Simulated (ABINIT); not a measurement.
# Ag (Fm-3m) in ABINIT: a series of runs

Aim: see how the results for Ag move with the level of theory and the settings. Levels: PBEsol, BLYP, LDA, BLYP+D3. Tasks: equation of state, band structure.

All numbers are computed with ABINIT 10.8.3 (patched build); they aren't measurements. Logs are shortened: lines on timing, memory, paths and dates and some standing lists are left out, and cuts for length are marked. The log counts tension as positive stress, the text compression.

## 1. Starting point

Symmetry: Fm-3m, No. 225, cubic system. The conventional cell has a = 4.085 Å, b = 4.085 Å, c = 4.085 Å, α = 90.00°, β = 90.00°, γ = 90.00°. Ag (site symmetry m-3m) is surrounded by 12 Ag at 2.89 Å.

## 2. Equation of state, PBEsol

Contents of run.abi:

```
# Datasets: one volume each
ndtset 7
getwfk -1
scalecart1 3*0.9795861087
scalecart2 3*0.9864848297
scalecart3 3*0.9932883884
scalecart4 3*1.0000000000
scalecart5 3*1.0066227096
scalecart6 3*1.0131594038
scalecart7 3*1.0196128224

# Pseudopotentials
pp_dirpath "./"
pseudos "Ag.GGA_PBE-JTH.xml"

# Structure
acell 3*1.0
rprim
     0.0000000000     3.8602380411     3.8602380411
     3.8602380411     0.0000000000     3.8602380411
     3.8602380411     3.8602380411     0.0000000000
ntypat 1
znucl 47
natom 1
typat 1
xred
     0.0000000000     0.0000000000     0.0000000000

# Plane-wave basis
ecut 12.0
pawecutdg 24.0

# k points
kptopt 1
ngkpt 11 11 11
nshiftk 1
shiftk 0.0 0.0 0.0

# Exchange and correlation
ixc -116133

# Bands and occupations
nband 10
occopt 3
tsmear 0.05 eV

# SCF cycle
nstep 100
tolvrs 1.0e-9

# Output
iomode 3
prtwf 1
prtden 0
prteig 0
prtebands 0
```

Potentials or basis: JTH PAW PBE v2.0.

On the command line:

```sh
$ abinit run.abi > log 2>&1
```

run.abo:

```text
.Version 10.8.3 of ABINIT
 DATASET    1 : space group Fm -3 m (#225); Bravais cF (face-center cubic)
================================================================================
 Values of the parameters that define the memory need for DATASET  1.
     intxc =       0    ionmov =       0      iscf =      17    lmnmax =      18
     lnmax =       6     mgfft =      18  mpssoang =       3    mqgrid =    3001
     natom =       1  nloc_mem =       2    nspden =       1   nspinor =       1
    nsppol =       1      nsym =      48    n1xccc =       1    ntypat =       1
    occopt =       3   xclevel =       2
       mpw =         222          nfft =        5832          nkpt =          56
 PAW method is used; the additional fine FFT grid is defined by:
   mgfftf=        24    nfftf =     13824
================================================================================
================================================================================
[... 71 lines left out ...]
 DATASET    7 : space group Fm -3 m (#225); Bravais cF (face-center cubic)
================================================================================
 Values of the parameters that define the memory need for DATASET  7.
     intxc =       0    ionmov =       0      iscf =      17    lmnmax =      18
     lnmax =       6     mgfft =      18  mpssoang =       3    mqgrid =    3001
     natom =       1  nloc_mem =       2    nspden =       1   nspinor =       1
    nsppol =       1      nsym =      48    n1xccc =       1    ntypat =       1
    occopt =       3   xclevel =       2
       mpw =         258          nfft =        5832          nkpt =          56
 PAW method is used; the additional fine FFT grid is defined by:
   mgfftf=        27    nfftf =     19683
================================================================================
================================================================================

--------------------------------------------------------------------------------
------------- Echo of variables that govern the present computation ------------
--------------------------------------------------------------------------------
 -outvars: echo values of preprocessed input variables --------
            acell      1.0000000000E+00  1.0000000000E+00  1.0000000000E+00 Bohr
              amu      1.07868200E+02
             ecut      1.20000000E+01 Hartree
           getwfk          -1
                       outvar_i_n : Printing only first  50 k-points.
              ixc     -116133
           jdtset        1    2    3    4    5    6    7
                       outvar_i_n : Printing only first  50 k-points.
         kptrlatt       11    0    0      0   11    0      0    0   11
          kptrlen1     5.88253320E+01
          kptrlen2     5.92396086E+01
          kptrlen3     5.96481705E+01
          kptrlen4     6.00512109E+01
          kptrlen5     6.04489126E+01
[... 41 lines left out ...]
                       3.9110364722E+00  3.9110364722E+00  0.0000000000E+00
            rprim7     0.0000000000E+00  3.9359482042E+00  3.9359482042E+00
                       3.9359482042E+00  0.0000000000E+00  3.9359482042E+00
                       3.9359482042E+00  3.9359482042E+00  0.0000000000E+00
          spgroup         225
           tolvrs      1.00000000E-09
           tsmear      1.83746611E-03 Hartree
            typat      1
           useylm           1
                       outvars : Printing only first  50 k-points.
            znucl       47.00000

================================================================================

 chkinp: Checking input parameters for consistency, jdtset=   1.

 chkinp: Checking input parameters for consistency, jdtset=   2.
[... 36 lines left out ...]
 getcut: wavevector=  0.0000  0.0000  0.0000  ngfft=  24  24  24
         ecut(hartree)=     24.000   => boxcut(ratio)=   2.03502

--- Pseudopotential description ------------------------------------------------
- pspini: atom type   1  psp file is ./Ag.GGA_PBE-JTH.xml
 Pseudopotential format is: paw10
 basis_size (lnmax)=  6 (lmn_size= 18), orbitals=   0   0   1   1   2   2
 Spheres core radius: rc_sph= 2.51516130
 Shapefunction is BESSEL type: shapef(r,l)=aa(1,l)*jl(q(1,l)*r)+aa(2,l)*jl(q(2,l)*r)
 Radius for shape functions =  2.20290272
 Compensation charge density is not taken into account in XC energy/potential

   4.44827459E+02                                ecore*ucvol(ha*bohr**3)
--------------------------------------------------------------------------------

[... 1146 lines left out ...]
-Cartesian components of stress tensor (GPa)         [Pressure= -8.2186E+00 GPa]
- sigma(1 1)=  8.21863835E+00  sigma(3 2)=  0.00000000E+00
- sigma(2 2)=  8.21863835E+00  sigma(3 1)=  0.00000000E+00
- sigma(3 3)=  8.21863835E+00  sigma(2 1)=  0.00000000E+00

== END DATASET(S) ==============================================================
================================================================================

 -outvars: echo values of variables after computation  --------
            acell      1.0000000000E+00  1.0000000000E+00  1.0000000000E+00 Bohr
           etotal1    -3.8232012341E+01
           etotal2    -3.8232285885E+01
           etotal3    -3.8232346917E+01
           etotal4    -3.8232221359E+01
           etotal5    -3.8231934479E+01
           etotal6    -3.8231512629E+01
           etotal7    -3.8230961171E+01
            fcart1    -0.0000000000E+00 -0.0000000000E+00 -0.0000000000E+00
            fcart2    -0.0000000000E+00 -0.0000000000E+00 -0.0000000000E+00
            fcart3    -0.0000000000E+00 -0.0000000000E+00 -0.0000000000E+00
            fcart4    -0.0000000000E+00 -0.0000000000E+00 -0.0000000000E+00
            fcart5    -0.0000000000E+00 -0.0000000000E+00 -0.0000000000E+00
            fcart6    -0.0000000000E+00 -0.0000000000E+00 -0.0000000000E+00
            fcart7    -0.0000000000E+00 -0.0000000000E+00 -0.0000000000E+00
            rprim1     0.0000000000E+00  3.7814355613E+00  3.7814355613E+00
                       3.7814355613E+00  0.0000000000E+00  3.7814355613E+00
                       3.7814355613E+00  3.7814355613E+00  0.0000000000E+00
[... 17 lines left out ...]
                       3.9359482042E+00  3.9359482042E+00  0.0000000000E+00
           strten1    -1.4869854008E-04 -1.4869854008E-04 -1.4869854008E-04
                       0.0000000000E+00  0.0000000000E+00  0.0000000000E+00
           strten2    -4.9070247802E-05 -4.9070247802E-05 -4.9070247802E-05
                       0.0000000000E+00  0.0000000000E+00  0.0000000000E+00
           strten3     3.7163713003E-05  3.7163713003E-05  3.7163713003E-05
                       0.0000000000E+00  0.0000000000E+00  0.0000000000E+00
           strten4     1.1226540459E-04  1.1226540459E-04  1.1226540459E-04
                       0.0000000000E+00  0.0000000000E+00  0.0000000000E+00
           strten5     1.7655100221E-04  1.7655100221E-04  1.7655100221E-04
                       0.0000000000E+00  0.0000000000E+00  0.0000000000E+00
           strten6     2.3113030897E-04  2.3113030897E-04  2.3113030897E-04
                       0.0000000000E+00  0.0000000000E+00  0.0000000000E+00
           strten7     2.7934583970E-04  2.7934583970E-04  2.7934583970E-04
                       0.0000000000E+00  0.0000000000E+00  0.0000000000E+00
 Calculation completed.
```

Wall time 32 s (1 thread of Arm Neoverse V1, shared host); peak memory 0.12 GiB.

What came out:

| Quantity | Value |
| --- | --- |
| Equilibrium volume | 16.64 Å³/atom |
| Bulk modulus | 118 GPa |
| Pressure derivative of the bulk modulus | 5.7 (rough: it moves with the points fitted) |

Energy against volume, from the lowest point:
```
volume (Å³/atom)  energy (meV/atom)
          16.025               9.10
          16.366               1.66
          16.707               0.00
          17.048               3.42
          17.389              11.22
          17.730              22.70
          18.071              37.71
```

Caveat: the cutoff is too short for stress, so the log's stress isn't used; pressures at fixed basis lie under the slope of the energies; the PAW data sets were made with another functional, which shifts forces and pressure a little.

## 3. Band structure, PBEsol

Contents of run.abi:

```
ndtset 2

pp_dirpath "./"
pseudos "Ag.GGA_PBE-JTH.xml"

acell 2.8888847545 2.8888847545 2.8888847545 Angstrom
rprim
     0.0000000000     0.7071067812     0.7071067812
     0.7071067812     0.0000000000     0.7071067812
     0.7071067812     0.7071067812     0.0000000000
ntypat 1
znucl 47
natom 1
typat 1
xred
     0.0000000000     0.0000000000     0.0000000000

ecut 462.593566 eV
pawecutdg 34.0

ixc -116133

occopt 3
tsmear 0.05 eV

nstep 100

iomode 3
prtwf 0
prteig 0
prtebands 0
prtden1 1
prtvha1 1
prtvclmb1 1
prtpot1 1

kptopt1 1
ngkpt1 11 11 11
nshiftk1 1
shiftk1 0.0 0.0 0.0
nband1 10
tolvrs1 1.0e-9

iscf2 -2
getden2 1
nband2 14
nbdbuf2 2
tolwfr2 1.0e-12
kptopt2 -9
ndivsm2 5
prteig2 1
kptbounds2
     0.0000000000     0.0000000000     0.0000000000
     0.5000000000     0.0000000000     0.5000000000
     0.5000000000     0.2500000000     0.7500000000
     0.3750000000     0.3750000000     0.7500000000
     0.0000000000     0.0000000000     0.0000000000
     0.5000000000     0.5000000000     0.5000000000
     0.6250000000     0.2500000000     0.6250000000
     0.5000000000     0.2500000000     0.7500000000
     0.5000000000     0.5000000000     0.5000000000
     0.3750000000     0.3750000000     0.7500000000
```

Potentials or basis: JTH PAW PBE v2.0.

On the command line:

```sh
$ abinit run.abi > log 2>&1
```

Wall time 16 s (1 thread of Arm Neoverse V1, shared host); peak memory 0.12 GiB.

Results (log left out):

```yaml
Free_energy: -1040.3638 eV
Pressure: -2.8 GPa
Band_gap_on_the_k_mesh: none (metal or under the smearing width)
Valence_electrons_inside_the_program's_atomic_spheres: Ag 9.81 (radii [1.331] Å)
```

Levels at the corners of the path, in eV from the Fermi level:
| point | band 3 | band 4 | band 5 | band 6 | band 7 | band 8 |
| --- | --- | --- | --- | --- | --- | --- |
| Γ | -4.99 | -4.99 | -3.94 | -3.94 | 16.44 | 19.85 |
| X | -3.17 | -2.94 | -2.94 | 1.34 | 6.49 | 10.53 |
| W | -5.27 | -3.94 | -2.93 | 5.71 | 5.71 | 6.78 |
| K | -4.27 | -3.72 | -3.22 | 4.05 | 5.03 | 6.90 |
| Γ | -4.99 | -4.99 | -3.94 | -3.94 | 16.44 | 19.85 |
| L | -5.01 | -3.14 | -3.14 | -0.67 | 3.36 | 15.54 |
| U | -4.27 | -3.72 | -3.22 | 4.05 | 5.03 | 6.90 |
| W | -5.27 | -3.94 | -2.93 | 5.71 | 5.71 | 6.78 |
| L | -5.01 | -3.14 | -3.14 | -0.67 | 3.36 | 15.54 |
| K | -4.27 | -3.72 | -3.22 | 4.05 | 5.03 | 6.90 |

Caveat: the PAW data sets were made with another functional, which shifts forces and pressure a little.

## 4. Equation of state, BLYP

Contents of run.abi:

```
# Datasets: one volume each
ndtset 7
getwfk -1
scalecart1 3*0.9795861087
scalecart2 3*0.9864848297
scalecart3 3*0.9932883884
scalecart4 3*1.0000000000
scalecart5 3*1.0066227096
scalecart6 3*1.0131594038
scalecart7 3*1.0196128224

# Pseudopotentials
pp_dirpath "./"
pseudos "Ag.GGA_PBE-JTH.xml"

# Structure
acell 3*1.0
rprim
     0.0000000000     3.8602380411     3.8602380411
     3.8602380411     0.0000000000     3.8602380411
     3.8602380411     3.8602380411     0.0000000000
ntypat 1
znucl 47
natom 1
typat 1
xred
     0.0000000000     0.0000000000     0.0000000000

# Plane-wave basis
ecut 462.593566 eV
pawecutdg 34.0

# k points
kptopt 1
ngkpt 11 11 11
nshiftk 1
shiftk 0.0 0.0 0.0

# Exchange and correlation
ixc -106131

# Bands and occupations
nband 10
occopt 3
tsmear 0.00183747

# SCF cycle
nstep 100
tolvrs 1.0e-9

# Output
iomode 3
prtwf 1
prtden 0
prteig 0
prtebands 0
enunit 1
```

On the command line:

```sh
$ abinit run.abi > log 2>&1
```

It took 40 s on 1 thread of Arm Neoverse V1, shared host; peak memory 0.13 GiB.

It converged, with:

```yaml
Equilibrium_volume: "19.35 Å³/atom (rough: see the caveat)"
Bulk_modulus: 65 GPa (rough)
```

Energy against volume, from the lowest point:
```csv
volume (Å³/atom),energy (meV/atom)
16.025,160.64
16.366,118.51
16.707,83.53
17.048,54.89
17.389,31.80
17.730,13.74
18.071,0.00
```

Caveat: pressures at fixed basis lie under the slope of the energies; the minimum lies near or beyond the end of the volumes run; the PAW data sets were made with another functional, which shifts forces and pressure a little.

## 5. Equation of state, LDA

run.abi: that of step 4 with these lines changed.

```diff
@@ -1,2 +1 @@
-# Datasets: one volume each
 ndtset 7
@@ -11,7 +10,5 @@
 
-# Pseudopotentials
 pp_dirpath "./"
-pseudos "Ag.GGA_PBE-JTH.xml"
+pseudos "Ag_sc.hgh"
 
-# Structure
 acell 3*1.0
@@ -28,7 +25,4 @@
 
-# Plane-wave basis
-ecut 462.593566 eV
-pawecutdg 34.0
+ecut 25.0
 
-# k points
 kptopt 1
@@ -38,15 +32,11 @@
 
-# Exchange and correlation
-ixc -106131
+ixc 7
 
-# Bands and occupations
 nband 10
 occopt 3
-tsmear 0.00183747
+tsmear 0.05 eV
 
-# SCF cycle
 nstep 100
-tolvrs 1.0e-9
+tolvrs 1.0e-10
 
-# Output
 iomode 3
```

Potentials or basis: HGH LDA semicore.

On the command line:

```sh
$ abinit run.abi > log 2>&1
```

Run time: 59 s. Hardware: 1 thread of Arm Neoverse V1, shared host; peak memory 0.09 GiB.

The run converged. Its results:

| Quantity | Value |
| --- | --- |
| Equilibrium volume | 16.25 Å³/atom (rough: see the caveat) |
| Bulk modulus | 232 GPa (rough) |

Energy against volume, from the lowest point:
```
volume (Å³/atom)  energy (meV/atom)
          16.025               1.19
          16.366               0.00
          16.707               5.94
          17.048              20.07
          17.389              41.46
          17.730              55.38
          18.071              78.70
```

Caveat: the cutoff is too short for stress, so the log's stress isn't used; pressures at fixed basis lie under the slope of the energies; the fit is doubtful: noisy points or a state that changes with volume; HGH potentials are hard and often keep d shells in the core, so these values are rough.

## 6. Equation of state, BLYP+D3

Contents of run.abi:

```
# Datasets: one volume each
ndtset 7
getwfk -1
scalecart1 3*0.9795861087
scalecart2 3*0.9864848297
scalecart3 3*0.9932883884
scalecart4 3*1.0000000000
scalecart5 3*1.0066227096
scalecart6 3*1.0131594038
scalecart7 3*1.0196128224

# Pseudopotentials
pp_dirpath "./"
pseudos "Ag.GGA_PBE-JTH.xml"

# Structure
acell 5.4592009917 5.4592009917 5.4592009917
rprim
     0.0000000000     0.7071067812     0.7071067812
     0.7071067812     0.0000000000     0.7071067812
     0.7071067812     0.7071067812     0.0000000000
ntypat 1
znucl 47
natom 1
typat 1
xred
     0.0000000000     0.0000000000     0.0000000000

# Plane-wave basis
ecut 17.0
pawecutdg 34.0

# k points
kptopt 1
ngkpt 11 11 11
nshiftk 1
shiftk 0.0 0.0 0.0

# Exchange and correlation
ixc -106131
vdw_xc 6

# Bands and occupations
nband 10
occopt 3
tsmear 0.05 eV

# SCF cycle
nstep 100
tolvrs 1.0e-9

# Output
iomode 3
prtwf 1
prtden 0
prteig 0
prtebands 0
```

Potentials or basis: JTH PAW PBE v2.0.

On the command line:

```sh
$ abinit run.abi > log 2>&1
```

Wall time 41 s (1 thread of Arm Neoverse V1, shared host); peak memory 0.13 GiB.

Results (log left out):

```
Equilibrium volume                      : 17.34 Å³/atom
Bulk modulus                            : 83 GPa
Pressure derivative of the bulk modulus : 7.1
```

Energy against volume, from the lowest point:
| volume (Å³/atom) | energy (meV/atom) |
| --- | --- |
| 16.025 | 31.53 |
| 16.366 | 16.32 |
| 16.707 | 6.49 |
| 17.048 | 1.29 |
| 17.389 | 0.00 |
| 17.730 | 2.16 |
| 18.071 | 7.13 |

Caveat: pressures at fixed basis lie under the slope of the energies; the PAW data sets were made with another functional, which shifts forces and pressure a little. Zero-point motion and thermal expansion aren't in these numbers.

## 7. The runs side by side

| task | level | cutoff (eV) | fine-grid cutoff | V0 of scaled cells (Å³/atom) | B0 (GPa) |
| --- | --- | --- | --- | --- | --- |
| equation of state | PBEsol | 327 | 653.073 eV | 16.64 | 118 |
| band structure | PBEsol | 463 | 925.187 eV | - | - |
| equation of state | BLYP | 463 | 925.187 eV | - | - |
| equation of state | BLYP+D3 | 463 | 925.187 eV | 17.34 | 83 |

Alike in all rows: potentials or basis JTH PAW PBE v2.0; no spin polarisation; cell as given; k mesh 11 × 11 × 11; smearing fermi-dirac 0.05 eV.

Caveats: the PAW data sets were made with another functional, which shifts forces and pressure a little; pressures at fixed basis lie under the slope of the energies (some runs); the minimum lies near or beyond the end of the volumes run (some runs).

Total energies depend on the potentials used, so only differences within one code and one set of settings carry meaning.
